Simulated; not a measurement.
The system is LaSe.

```xyz
2
Lattice="3.7136 0.0000 0.0000 0.0000 3.7136 0.0000 0.0000 0.0000 3.7136" Properties=species:S:1:pos:R:3 pbc="T T T"
La    0.0000    0.0000    0.0000
Se    1.8568    1.8568    1.8568
```

The cell comes from a database or a generator and needn't be the stable form of this composition.

Base run:

| Item | Value |
| --- | --- |
| Program | unnamed code |
| Functional | RPBE |
| Potentials or basis | all-electron LAPW, scalar-relativistic |
| Cutoff | 152 eV (chosen from the basis error) |
| Basis error allowed | 0.001 eV/atom |
| k mesh | 7 × 7 × 7 |
| Occupations | gaussian, width 0.1 eV |
| Spin | no spin polarisation |

Its results: band gap on the k mesh none (metal or under the smearing width); pressure 1.9 GPa.

**Question.** The run is repeated on the same cell with these changes: functional from RPBE to PBE; occupations from gaussian, width 0.1 eV to gaussian, width 0.05 eV. What comes out?

**Answer.** Band gap on the k mesh none (metal or under the smearing width); pressure -0.1 GPa.

Wall time of the runs with 2 atoms in the input: PBE single point, 4.5 s; RPBE single point, 5.3 s. They ran on 2 threads of Arm Neoverse N1. This isn't a like-for-like benchmark. The hosts were shared with other jobs. The program was a development build.
